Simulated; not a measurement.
# InRh (Pm-3m): a series of runs

One crystal, InRh, is run at these levels: revPBE, BLYP; tasks: relaxation of cell and atoms.

All numbers are computed with an electronic-structure code; they aren't measurements. Logs are shortened: lines on timing, memory, paths and dates and some standing lists are left out, and cuts for length are marked.

### Step 1. The crystal as given

The structure is cubic, space group Pm-3m (No. 221). Conventional cell: a = 3.196 Å, b = 3.196 Å, c = 3.196 Å, α = 90.00°, β = 90.00°, γ = 90.00°. In (site symmetry m-3m) is surrounded by 8 Rh at 2.77 Å. Rh (site symmetry m-3m) has 8 In at 2.77 Å as nearest neighbours.

### Step 2. Relaxation of cell and atoms, revPBE

The input, input.yaml:

```yaml
crystal:
  lattice:
    - [3.196, 0.0, 0.0]
    - [0.0, 3.196, 0.0]
    - [0.0, 0.0, 3.196]
  atoms:
    - { symbol: In, position: [0.5, 0.5, 0.5] }
    - { symbol: Rh, position: [0.0, 0.0, 0.0] }
hamiltonian:
  xc: revpbe
  pseudopotentials: { kind: paw }
kpoints:
  mp_grid: { grid: [8, 8, 8] }
scf:
  occupations: { method: fermi_dirac, width: 0.05 }
output:
  forces: true
  stress: true
  eigenvalues: true
relax:
  f_tol: 0.01
  max_steps: 40
  cell: { stress_tol: 0.05 }
```

Potentials or basis: built-in PAW.

On the command line:

```bash
> dft run input.yaml --threads 2 --pin off --max-ram 5632MiB --backend cpu --events-out ev --progress --plain --runs-dir out
```

The log of the run:

```text
Warning: RAYON_NUM_THREADS=2 ignored (pool sized by the plan → 2); use --threads N
Engine: dft, x86_64-unknown-linux-gnu
Pseudopotentials: kind: paw
Pseudopotential: In, paw, valence charge 13, recommended cutoff 420 eV (normal), In.paw
Pseudopotential: Rh, paw, valence charge 17, recommended cutoff 420 eV (normal), Rh.paw
Functional definition: revPBE
  parameter kappa = 1.245
  parameter beta = 0.06672455060314922
  exchange = pbe_x(kappa = kappa, mu = beta*pi^2/3)
  correlation = pbe_c(beta = beta)
Crystal: 2 atoms, lattice volume = 32.645 Å³
Basis set: ecut = 420 eV, 619 PW (Γ), exchange–correlation on 48×48×48 points (8 copies of the dense FFT grid, shifted against one another)
Bands: 19, of which v1, the nominal top of the filled ones, is band 15 counted from 1 (14 counted from 0)
Symmetry: 48 space group operations
Space group: Pm-3m (ITA 221), of the structure as read, at distance tolerance 3.2e-5 Å
k-points: 35 of 512
Non-local potential: In, projectors of the file, l = 0: 2, l = 1: 2, l = 2: 2, l = 3: 2
Non-local potential: Rh, projectors of the file, l = 0: 3, l = 1: 2, l = 2: 2, l = 3: 1
PAW form: soft (Blöchl's): semilocal exchange-correlation on the pseudo side does not see the compensation charge
PAW frozen core: In, regenerated for the run's functional, and the local potential with it (the file was generated under x = pbe(κ = 0.804, μ = 0.2195149727645171), c = pbe(β = 0.06672455060314922))
PAW frozen core: Rh, regenerated for the run's functional, and the local potential with it (the file was generated under x = pbe(κ = 0.804, μ = 0.2195149727645171), c = pbe(β = 0.06672455060314922))
PAW one-centre angular grid: In, 590 points (default); XC on 64 Gauss nodes
PAW one-centre angular grid: Rh, 590 points (default); XC on 64 Gauss nodes
Initial density: superposition of atomic densities (neutral atoms: chi_scale 0, normalization atom), corrected by the library's trained network
Initial wavefunctions: pseudopotential atomic-orbital guess
Functional: x = revpbe(κ = 1.245, μ = 0.2195149727645171), c = pbe(β = 0.06672455060314922)
SCF iter   1: F=—  HF=-12012.782399 eV  |F-HF|=—  |Δ(HF+E_count)|=         —  Δρ=3.35e-3  dr2=2.51e-3  ethr=1.77e-3  ⟨swp⟩=5.8  Hψ=2918  notcnv=0
preconditioner: auto → none  [metal: Δε(μ)=0.047 eV  Ē_g=13.785 eV  σ=0.050 eV  W_gap=0.23  n_scr=6 (ndim 8)  ℏωp=30.5 eV  f_vac=0.000  D(μ)=1.38/eV (n_scr^D=6)  sad-step TF]
SCF iter   2: F=—  HF=-12012.782647 eV  |F-HF|=—  |Δ(HF+E_count)|=   2.48e-4  Δρ=1.76e-3  dr2=8.04e-4  ethr=8.36e-6  ⟨swp⟩=2.6  Hψ=1292  notcnv=0
SCF iter   3: F=—  HF=-12012.782576 eV  |F-HF|=—  |Δ(HF+E_count)|=   7.15e-5  Δρ=1.93e-4  dr2=5.43e-6  ethr=2.68e-6  ⟨swp⟩=2.8  Hψ=1082  notcnv=0
SCF iter   4: F=—  HF=-12012.782569 eV  |F-HF|=—  |Δ(HF+E_count)|=   6.45e-6  Δρ=5.27e-5  dr2=9.73e-7  ethr=1.81e-8  ⟨swp⟩=2.0  Hψ=1182  notcnv=0
iter 5 did not close the SCF: its close was put off for the readings that it lacked (scf_convergence_deferred on its scf_iter line)
SCF iter   5: F=-12012.782569 eV  HF=-12012.782569 eV  |F-HF|=1.15e-8  |Δ(HF+E_count)|=   9.47e-8  Δρ=6.97e-6  dr2=1.79e-8  ethr=3.24e-9  ⟨swp⟩=2.1  Hψ=924  notcnv=0
SCF iter   6: F=-12012.782569 eV  HF=-12012.782569 eV  |F-HF|=3.20e-10  |Δ(HF+E_count)|=  1.24e-10  Δρ=1.34e-6  dr2=4.22e-10  ethr=5.95e-11  ⟨swp⟩=1.7  Hψ=2149  notcnv=0
SCF 1 converged in 6 iterations: F = -12012.782569 eV  dr2 = 4.22e-10
relax step   1: F+E_penalty+E_count = -12012.78256914 eV  Δ(F+E_penalty+E_count) = +0.000e0 eV  max|allowed force component| = 2.676e-29 eV/Å  Δτ_max = 0.0000 Å  P = +9.054 GPa  Ω = 32.645 Å³  (6 SCF iters, dr2 threshold 1.00e-7 eV, accepted)
Crystal: 2 atoms, lattice volume = 37.012 Å³
Basis set: ecut = 420 eV, 739 PW (Γ), exchange–correlation on 48×48×48 points (8 copies of the dense FFT grid, shifted against one another)
Initial density: handed on by an earlier stage of this run
Initial wavefunctions: those handed on with the density
iter 1 solved again at ethr=2.17e-4 eV; its pass at ethr=3.10e-3 eV (dr2=6.50e-2 eV) is discarded
SCF iter   1: F=—  HF=-12012.770912 eV  |F-HF|=—  |Δ(HF+E_count)|=         —  Δρ=1.14e-2  dr2=6.54e-2  ethr=2.17e-4  ⟨swp⟩=1.0  Hψ=4039  notcnv=0
preconditioner: auto → none  [metal: Δε(μ)=0.010 eV  Ē_g=12.874 eV  σ=0.050 eV  W_gap=0.05  n_scr=6 (ndim 8)  ℏωp=28.6 eV  f_vac=0.000  D(μ)=1.55/eV (n_scr^D=18)]
SCF iter   2: F=—  HF=-12012.761105 eV  |F-HF|=—  |Δ(HF+E_count)|=   9.81e-3  Δρ=3.20e-3  dr2=4.37e-3  ethr=2.17e-4  ⟨swp⟩=2.0  Hψ=888  notcnv=0
SCF iter   3: F=—  HF=-12012.760674 eV  |F-HF|=—  |Δ(HF+E_count)|=   4.30e-4  Δρ=7.66e-4  dr2=1.69e-4  ethr=1.46e-5  ⟨swp⟩=1.6  Hψ=705  notcnv=0
SCF iter   4: F=—  HF=-12012.760708 eV  |F-HF|=—  |Δ(HF+E_count)|=   3.38e-5  Δρ=8.87e-5  dr2=1.21e-6  ethr=5.62e-7  ⟨swp⟩=2.5  Hψ=899  notcnv=0
iter 5 did not close the SCF: its close was put off for the readings that it lacked (scf_convergence_deferred on its scf_iter line)
SCF iter   5: F=-12012.760708 eV  HF=-12012.760708 eV  |F-HF|=4.58e-8  |Δ(HF+E_count)|=   3.75e-7  Δρ=3.24e-5  dr2=1.24e-7  ethr=4.03e-9  ⟨swp⟩=2.0  Hψ=1065  notcnv=0
SCF iter   6: F=-12012.760708 eV  HF=-12012.760708 eV  |F-HF|=3.30e-9  |Δ(HF+E_count)|=   8.07e-8  Δρ=5.38e-6  dr2=4.39e-9  ethr=4.15e-10  ⟨swp⟩=2.1  Hψ=2415  notcnv=0
SCF 2 converged in 6 iterations: F = -12012.760708 eV  dr2 = 4.39e-9
[... 22 lines left out ...]
iter 4 did not close the SCF: its close was put off for the readings that it lacked (scf_convergence_deferred on its scf_iter line)
SCF iter   4: F=-12012.831033 eV  HF=-12012.831033 eV  |F-HF|=2.71e-10  |Δ(HF+E_count)|=   8.37e-9  Δρ=2.93e-6  dr2=1.27e-9  ethr=5.81e-10  ⟨swp⟩=2.3  Hψ=804  notcnv=0
iter 5 did not close the SCF: its close was put off for the readings that it lacked (scf_convergence_deferred on its scf_iter line)
SCF iter   5: F=-12012.831033 eV  HF=-12012.831033 eV  |F-HF|=1.27e-11  |Δ(HF+E_count)|=  2.36e-11  Δρ=9.20e-7  dr2=9.96e-11  ethr=4.23e-12  ⟨swp⟩=2.0  Hψ=1148  notcnv=0
SCF iter   6: F=-12012.831033 eV  HF=-12012.831033 eV  |F-HF|=5.46e-12  |Δ(HF+E_count)|=  5.09e-11  Δρ=1.48e-7  dr2=7.25e-12  ethr=1.00e-12  ⟨swp⟩=1.0  Hψ=1775  notcnv=0
SCF 4 converged in 6 iterations: F = -12012.831033 eV  dr2 = 7.25e-12
relax step   4: F+E_penalty+E_count = -12012.83103348 eV  Δ(F+E_penalty+E_count) = -4.330e-4 eV  max|allowed force component| = 2.169e-30 eV/Å  Δτ_max = 0.0000 Å  P = -0.074 GPa  Ω = 34.531 Å³  energy of the carried Pulay correction = -1.388e-3 eV  (6 SCF iters, dr2 threshold 2.00e-7 eV, accepted)
Crystal: 2 atoms, lattice volume = 34.514 Å³
iter 1 solved again at ethr=2.91e-9 eV; its pass at ethr=3.10e-3 eV (dr2=8.72e-7 eV) is discarded
SCF iter   1: F=—  HF=-12012.831052 eV  |F-HF|=—  |Δ(HF+E_count)|=         —  Δρ=4.52e-5  dr2=9.03e-7  ethr=2.91e-9  ⟨swp⟩=2.0  Hψ=3572  notcnv=0
preconditioner: auto → none  [metal: Δε(μ)=0.038 eV  Ē_g=13.356 eV  σ=0.050 eV  W_gap=0.19  n_scr=6 (ndim 8)  ℏωp=29.6 eV  f_vac=0.000  D(μ)=1.46/eV (n_scr^D=18)]
SCF iter   2: F=—  HF=-12012.831050 eV  |F-HF|=—  |Δ(HF+E_count)|=   1.57e-6  Δρ=1.23e-5  dr2=5.10e-8  ethr=2.91e-9  ⟨swp⟩=2.0  Hψ=762  notcnv=0
iter 3 did not close the SCF: its close was put off for the readings that it lacked (scf_convergence_deferred on its scf_iter line)
SCF iter   3: F=-12012.831050 eV  HF=-12012.831050 eV  |F-HF|=8.49e-10  |Δ(HF+E_count)|=   5.64e-9  Δρ=3.28e-6  dr2=2.66e-9  ethr=1.70e-10  ⟨swp⟩=1.3  Hψ=681  notcnv=0
iter 4 did not close the SCF: its close was put off for the readings that it lacked (scf_convergence_deferred on its scf_iter line)
SCF iter   4: F=-12012.831050 eV  HF=-12012.831050 eV  |F-HF|=3.64e-12  |Δ(HF+E_count)|=  7.46e-11  Δρ=3.53e-7  dr2=1.75e-11  ethr=8.87e-12  ⟨swp⟩=2.2  Hψ=790  notcnv=0
iter 5 did not close the SCF: its close was put off for the readings that it lacked (scf_convergence_deferred on its scf_iter line)
SCF iter   5: F=-12012.831050 eV  HF=-12012.831050 eV  |F-HF|=1.82e-12  |Δ(HF+E_count)|=  7.28e-12  Δρ=1.09e-7  dr2=1.43e-12  ethr=1.00e-12  ⟨swp⟩=1.0  Hψ=665  notcnv=0
iter 6 did not close the SCF: its close was put off for the readings that it lacked (scf_convergence_deferred on its scf_iter line)
SCF iter   6: F=-12012.831050 eV  HF=-12012.831050 eV  |F-HF|=3.64e-12  |Δ(HF+E_count)|=    0.00e0  Δρ=1.83e-8  dr2=8.09e-14  ethr=1.00e-12  ⟨swp⟩=1.0  Hψ=665  notcnv=0
SCF iter   7: F=-12012.831050 eV  HF=-12012.831050 eV  |F-HF|=0.00e0  |Δ(HF+E_count)|=    0.00e0  Δρ=1.72e-9  dr2=3.95e-16  ethr=1.00e-12  ⟨swp⟩=1.0  Hψ=1470  notcnv=0
SCF 5 converged in 7 iterations: F = -12012.831050 eV  dr2 = 3.95e-16
relax step   5: F+E_penalty+E_count = -12012.83105041 eV  Δ(F+E_penalty+E_count) = -1.693e-5 eV  max|allowed force component| = 5.456e-30 eV/Å  Δτ_max = 0.0000 Å  P = -0.001 GPa  Ω = 34.514 Å³  energy of the carried Pulay correction = -1.376e-3 eV  (7 SCF iters, dr2 threshold 1.35e-8 eV, accepted)
Initial wavefunctions: pseudopotential atomic-orbital guess (no wavefunctions were taken with the density)
iter 1 solved again at ethr=1.76e-8 eV; its pass at ethr=3.10e-3 eV (dr2=5.28e-6 eV) is discarded
SCF iter   1: F=—  HF=-12012.832060 eV  |F-HF|=—  |Δ(HF+E_count)|=         —  Δρ=4.92e-4  dr2=3.11e-6  ethr=1.76e-8  ⟨swp⟩=4.1  Hψ=5010  notcnv=0
SCF iter   2: F=—  HF=-12012.832250 eV  |F-HF|=—  |Δ(HF+E_count)|=   1.90e-4  Δρ=2.43e-4  dr2=6.66e-7  ethr=1.04e-8  ⟨swp⟩=2.0  Hψ=837  notcnv=0
SCF iter   3: F=—  HF=-12012.832312 eV  |F-HF|=—  |Δ(HF+E_count)|=   6.14e-5  Δρ=3.84e-5  dr2=3.04e-8  ethr=2.22e-9  ⟨swp⟩=2.6  Hψ=1085  notcnv=0
SCF iter   4: F=—  HF=-12012.832313 eV  |F-HF|=—  |Δ(HF+E_count)|=   1.52e-6  Δρ=3.58e-6  dr2=1.01e-9  ethr=1.01e-10  ⟨swp⟩=2.7  Hψ=1265  notcnv=0
SCF iter   5: F=—  HF=-12012.832313 eV  |F-HF|=—  |Δ(HF+E_count)|=   7.69e-9  Δρ=5.64e-7  dr2=4.97e-11  ethr=3.36e-12  ⟨swp⟩=2.7  Hψ=1105  notcnv=0
SCF iter   6: F=-12012.832313 eV  HF=-12012.832313 eV  |F-HF|=7.28e-12  |Δ(HF+E_count)|=  1.82e-11  Δρ=8.09e-8  dr2=1.35e-12  ethr=1.00e-12  ⟨swp⟩=5.1  Hψ=2608  notcnv=0
SCF 6 converged in 6 iterations: F = -12012.832313 eV  dr2 = 1.35e-12
relax step   6: F+E_penalty+E_count = -12012.83231310 eV  Δ(F+E_penalty+E_count) = -1.263e-3 eV  max|allowed force component| = 3.418e-30 eV/Å  Δτ_max = 0.0000 Å  P = -0.026 GPa  Ω = 34.514 Å³  stress off target by 2.64e-2 GPa  SCF on the basis re-selected at this cell (its energy is not comparable with the rows above)  (6 SCF iters)
basis re-selected at this cell: Δ(F+E_penalty+E_count) = -1.263e-3 eV, ΔP = -0.026 GPa vs the last step (what re-selecting the basis moved, of the pressure what is left beyond the Pulay correction that the steps carried, after the strain that the cell walked since its last selection, with what the two solves' SCF thresholds leave and, on support functions, any second-order correction that the steps lacked; it is no measure of the basis error at this ecutwfc). This SCF's stress stands 2.64e-2 GPa from its target on what of the cell is left free (relax.cell.stress_tol is 5.00e-2 GPa) and its largest allowed force component is 3.42e-30 eV/Å (relax.f_tol is 1.00e-2 eV/Å): within both
SCF converged after 6 iterations
Free energy (F): -12012.832313 eV
Harris-Foulkes:  -12012.832313 eV  (|F-HF|=7.28e-12)
Internal energy: -12012.821263 eV  (E = F + TS)
E sigma→0 (E₀):  -12012.826788 eV
Entropy (-TS):   -0.011050 eV (-5.525 meV/atom)
Fermi energy:    17.071690 eV
--- Per-component energies (eV) ---
  E_band       = -103.683749
  E_kinetic    = 820.621261
  E_local      = -2721.086547  (includes V_loc(G=0)·N_el)
  E_nonlocal   = 724.502590
  E_hartree    = 1014.886596
  E_xc         = -437.801898
  E_vxc        = -377.867259  (∫ρ·V_xc dr)
  E_paw        = -7756.473035  (= ΣΔE_a)
  E_vpaw       = -579.627949  (= ΣTr[D̂ρ^β])
  E_aug_tail   = 0.000927  (compensation charges beyond the density's cutoff)
  E_ewald      = -3657.444618
  E_core_change = -0.026541  (= ΣΔE_core)
  E_smearing   = -0.011050  (= −TS)
  E_closure    = 0.000000  (closes the sum)
  Σ components = -12012.832313   (vs F -12012.832313, Δ=0.00e0)
--- Forces (eV/Å), atoms counted from 1 ---
  atom   1  In    -0.00000000     0.00000000     0.00000000
  atom   2  Rh    -0.00000000    -0.00000000     0.00000000
  max |Σ_I F_I| component: 5.78e-30 eV/Å
--- Stress (GPa, compression-positive) ---
       -0.026386      -0.000000      -0.000000
       -0.000000      -0.026386      -0.000000
       -0.000000      -0.000000      -0.026386
  P = ⅓ Tr σ = -0.0264 GPa (-0.264 kbar)
--- Band table (eV; the first three rows and the last of 35) ---
  k-point 0: bands = ["-60.9952", "-28.9157", "-28.9157", "-28.9157", "2.1613", "2.1613", "2.5870", "2.5870", "2.5870", "7.0831", "13.9255", "13.9255", "15.9072", "15.9072", "15.9072", "21.5694", "21.5694", "21.5694", "27.3365"]
  k-point 1: bands = ["-60.9948", "-28.9235", "-28.9152", "-28.9152", "2.1704", "2.2155", "2.5714", "2.5714", "2.5920", "7.3378", "13.9301", "13.9477", "15.6661", "15.6661", "15.8945", "20.1947", "22.1223", "22.1223", "27.7044"]
  k-point 2: bands = ["-60.9938", "-28.9424", "-28.9138", "-28.9138", "2.1926", "2.3461", "2.5340", "2.5340", "2.6041", "8.0941", "13.7527", "13.9413", "15.1842", "15.1842", "15.8637", "18.1891", "23.5391", "23.5391", "27.6120"]
  k-point 34: bands = ["-60.9869", "-28.9587", "-28.9587", "-28.9587", "2.3145", "2.3145", "2.3145", "2.8116", "2.8116", "12.6333", "12.6333", "12.6333", "16.6238", "16.6238", "17.1929", "21.2260", "21.2260", "21.2260", "22.4543"]
--- Relaxed structure (5 steps of the walk, 4 accepted, 1 SCFs on fresh bases) ---
  F+E_penalty+E_count = -12012.83231310 eV   max|allowed force component| = 3.418e-30 eV/Å   (the final SCF, on the basis selected at the relaxed cell)
  cell:  # Å, volume = 34.5136 Å³
    - [3.25584151392625, 1.3461447840456617e-33, -2.5478448222622805e-34]
    - [1.3461447840456617e-33, 3.25584151392625, 0.0]
    - [2.0061770254033702e-36, 0.0, 3.25584151392625]
  atoms:
    - { symbol: In, position: [0.5, 0.5, 0.5] }
    - { symbol: Rh, position: [-3.9392336953749307e-47, -5.709034341123089e-49, 0.0] }
```

It took 12 s on 2 threads of Intel Xeon at 2.50GHz (Skylake/Cascade Lake), shared host; peak memory 0.35 GiB.

Results:

| Item | Value |
| --- | --- |
| Free energy | -12012.8323 eV |
| Relaxed volume | 17.26 Å³/atom |
| Relaxed cell | a = 3.256 Å, b = 3.256 Å, c = 3.256 Å, α = 90.00°, β = 90.00°, γ = 90.00° |
| Space group after relaxing (to 0.05 Å) | Pm-3m (No. 221) |
| Energy gained by relaxing | 24.9 meV/atom |
| Ionic steps | 5 |
| Pressure after relaxing | 0.0 GPa |
| Band gap on the k mesh | none (metal or under the smearing width) |

Step by step:
```tsv
step	energy change (eV)	largest force (eV/Å)	volume (Å³)
1	0.0000	0.0000	32.65
2	-0.0480	0.0000	34.68
3	-0.0485	0.0000	34.53
4	-0.0485	0.0000	34.51
5	-0.0497	0.0000	34.51
```

Final structure:
```xyz
2
Lattice="3.2558 0.0000 0.0000 0.0000 3.2558 0.0000 0.0000 0.0000 3.2558" Properties=species:S:1:pos:R:3 pbc="T T T"
In    1.6279    1.6279    1.6279
Rh    0.0000    0.0000    0.0000
```

Caveat: the plane-wave basis is chosen anew once the cell has moved, so the energies of steps on either side of that aren't comparable; the PAW data sets come from PBE, with cores solved anew for the run's functional, which leaves a small shift of forces and pressure. revPBE gives volumes clearly too large for solids.

### Step 3. Relaxation of cell and atoms, BLYP

Edit input.yaml of step 2 so:

```diff
@@ -9,3 +9,3 @@
 hamiltonian:
-  xc: revpbe
+  xc: blyp
   pseudopotentials: { kind: paw }
```

Potentials or basis: built-in PAW.

On the command line:

```bash
> dft run input.yaml --threads 2 --pin off --max-ram 5632MiB --backend cpu --events-out ev --progress --plain --runs-dir out
```

Run time: 12 s. Hardware: 2 threads of Intel Xeon at 2.50GHz (Skylake/Cascade Lake), shared host; peak memory 0.36 GiB.

Results (log left out):

* Free energy: -12031.4976 eV
* Relaxed volume: 17.94 Å³/atom
* Relaxed cell: a = 3.298 Å, b = 3.298 Å, c = 3.298 Å, α = 90.00°, β = 90.00°, γ = 90.00°
* Space group after relaxing (to 0.05 Å): Pm-3m (No. 221)
* Energy gained by relaxing: 68.9 meV/atom
* Ionic steps: 6
* Pressure after relaxing: 0.0 GPa
* Band gap on the k mesh: none (metal or under the smearing width)

The path:
| step | energy change (eV) | largest force (eV/Å) | volume (Å³) |
| --- | --- | --- | --- |
| 1 | 0.0000 | 0.0000 | 32.65 |
| 2 | -0.1054 | 0.0000 | 37.66 |
| 3 | -0.1351 | 0.0000 | 36.23 |
| 4 | -0.1365 | 0.0000 | 35.84 |
| 5 | -0.1365 | 0.0000 | 35.88 |
| 6 | -0.1379 | 0.0000 | 35.88 |

Final structure:
```xyz
2
Lattice="3.2984 0.0000 0.0000 0.0000 3.2984 0.0000 0.0000 0.0000 3.2984" Properties=species:S:1:pos:R:3 pbc="T T T"
In    1.6492    1.6492    1.6492
Rh    0.0000    0.0000    0.0000
```

Levels at points of the mesh, in eV from the Fermi level:
```tsv
k point	band 13	band 14	band 15	band 16	band 17	band 18
(0.00, 0.00, 0.00)	-1.11	-1.11	-1.11	4.40	4.40	4.40
(0.00, 0.00, -0.50)	-2.28	-2.28	-1.19	0.01	9.77	9.77
(0.00, -0.50, -0.50)	-1.86	-1.60	-1.60	-0.48	2.24	3.22
(-0.50, -0.50, -0.50)	-0.43	-0.43	-0.39	4.31	4.31	4.31
```

Caveat: the plane-wave basis is chosen anew once the cell has moved, so the energies of steps on either side of that aren't comparable; the PAW data sets come from PBE, with cores solved anew for the run's functional, which leaves a small shift of forces and pressure. Zero-point motion and thermal expansion aren't in these numbers.
